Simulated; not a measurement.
## Energy ranking of Bi2Ir structures

Method: DFT PBE, scalar-relativistic, plane waves, PAW. All cells share a 420 eV cutoff and Γ-centred k meshes spaced at most 0.3 Å⁻¹ (0.19 for metals, 2π included).

These are static lattice energies at zero pressure. Larger cells and other orderings weren't all tried, so the list isn't exhaustive. For metals, differences of a few meV/atom aren't resolved. Spin–orbit coupling is left out. No run is spin-polarised.

| # | started from | space group | atoms | V (Å³/atom) | ΔE (meV/atom) | gap on mesh (eV) |
| --- | --- | --- | --- | --- | --- | --- |
| 1 | database cell | P2_1/c (No. 14) | 12 | 25.7 | 0 | 0.00 |
| 2 | sites of a reported Li2Pt cell | P6/mmm (No. 191) | 3 | 24.7 | 943 | 0.00 |

The lowest structure: Space group P2_1/c (No. 14), monoclinic, a = 7.009 Å, b = 6.901 Å, c = 7.089 Å, β = 116.0°. Bi on Wyckoff site e (4 atoms of the primitive cell) has 3 Ir at 2.73–2.75 Å and 1 Bi at 3.09 Å; Bi on Wyckoff site e (4 atoms of the primitive cell) has 3 Ir at 2.80–2.82 Å and 1 Bi at 3.09 Å; Ir has 6 Bi at 2.73–2.82 Å and 1 Ir at 3.27 Å. Its energy against the elements is -0.01 eV/atom. The zero of energy is the lowest elemental structures computed at the same level; no fitted shifts are applied.

Space group P2_1/c (No. 14). a = 7.009 Å, b = 6.901 Å, c = 7.089 Å, α = 90.00°, β = 115.98°, γ = 90.00°
```json
{"atom": "Bi", "site": "4e", "symmetry": "1", "x": "0.3468", "y": "0.6394", "z": "0.1760"}
{"atom": "Bi", "site": "4e", "symmetry": "1", "x": "0.1446", "y": "0.3604", "z": "0.3790"}
{"atom": "Ir", "site": "4e", "symmetry": "1", "x": "0.2729", "y": "0.0015", "z": "0.2908"}
```

The second: Space group P6/mmm (No. 191), hexagonal, a = 5.196 Å, c = 3.162 Å. Bi has 5 Bi at 3.00–3.16 Å and 6 Ir at 3.39 Å; Ir has 2 Ir at 3.16 Å and 12 Bi at 3.39 Å.

Timing: 7 of the runs behind this needed 5.2 s to 2.5 min of wall time each (median 36 s), on 1 to 4 threads of various Arm Neoverse and Intel Xeon processors (where recorded). Launch command of the longest: `dft run input.yaml --threads 4 --pin off --max-ram 10240MiB --backend cpu --events-out ev --progress --plain --runs-dir out`. Some hosts were shared, so the times are rough. The program was a development build.
